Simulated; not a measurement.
The system is ZrSe2.

```xyz
3
Lattice="3.7980 0.0000 0.0000 -1.8990 3.2892 0.0000 0.0000 0.0000 6.1920" Properties=species:S:1:pos:R:3 pbc="T T T"
Zr    0.0000    0.0000    0.0000
Se    1.8990    1.0964    4.6440
Se    0.0000    2.1928    1.5480
```

* Program: an electronic-structure code
* Task: relaxation of cell and atoms
* Functional: revPBE
* Potentials or basis: built-in PAW
* Cutoff: 420 eV (not typed: the program's choice for these potentials)
* k mesh: 8 × 8 × 5
* Occupations: fermi-dirac, width 0.05 eV
* Spin: no spin polarisation

At the start: volume 25.78 Å³/atom.

Problem. Where does the relaxation end?

Solution. It ends after 15 steps and the volume is 35.19 Å³/atom (+36.5 %); space group P-3m1 (No. 164, to 0.05 Å).

Step by step:
| step | energy change (eV) | largest force (eV/Å) | volume (Å³) |
| --- | --- | --- | --- |
| 1 | 0.0000 | 0.3324 | 77.35 |
| 2 | -0.0241 | 0.5945 | 83.94 |
| 3 | -0.0758 | 0.1058 | 88.09 |
| 4 | -0.0968 | 0.1058 | 88.04 |
| 5 | -0.1070 | 0.0554 | 90.26 |
| 6 | -0.1110 | 0.0324 | 93.19 |
| 7 | -0.1114 | 0.0014 | 93.67 |
| 8 | -0.1198 | 0.0002 | 93.67 |
| 9 | -0.1252 | 0.0006 | 96.56 |
| 10 | -0.1294 | 0.0366 | 100.35 |
| 11 | -0.1304 | 0.0231 | 101.81 |
| 12 | -0.1310 | 0.0385 | 105.79 |
| 13 | -0.1312 | 0.0003 | 105.75 |
| 14 | -0.1312 | 0.0001 | 105.56 |
| 15 | -0.1332 | 0.0009 | 105.56 |

Final structure:
```
Zr Se
1.0
     3.83087    0.00000    0.00000
    -1.91544    3.31763    0.00000
     0.00000    0.00000    8.30584
Zr Se
1 2
Direct
  0.00000 0.00000 0.00000
  0.66667 0.33333 0.80963
  0.33333 0.66667 0.19037
```

Caveat: the volume moved by over 15 %; the plane-wave basis is chosen anew once the cell has moved, so the energies of steps on either side of that aren't comparable; this functional lacks dispersion, which binds the layers, so the pressure and a relaxed spacing across them are unreliable, and here the layers came unbound; the volume moved by +36 % from the deposited cell, more than functionals usually miss; the PAW data sets come from PBE, with cores solved anew for the run's functional, which leaves a small shift of forces and pressure.

Cost: the revPBE cell relaxation behind this (3 atoms in its input) needed 59 s on 2 threads of Intel Xeon at 2.7 GHz, with a peak memory of 0.48 GiB. Command: `dft run input.yaml --threads 2 --pin off --max-ram 5632MiB --backend cpu --events-out ev --progress --plain --runs-dir out`. The host was shared, so the time is rough. The program was a development build.
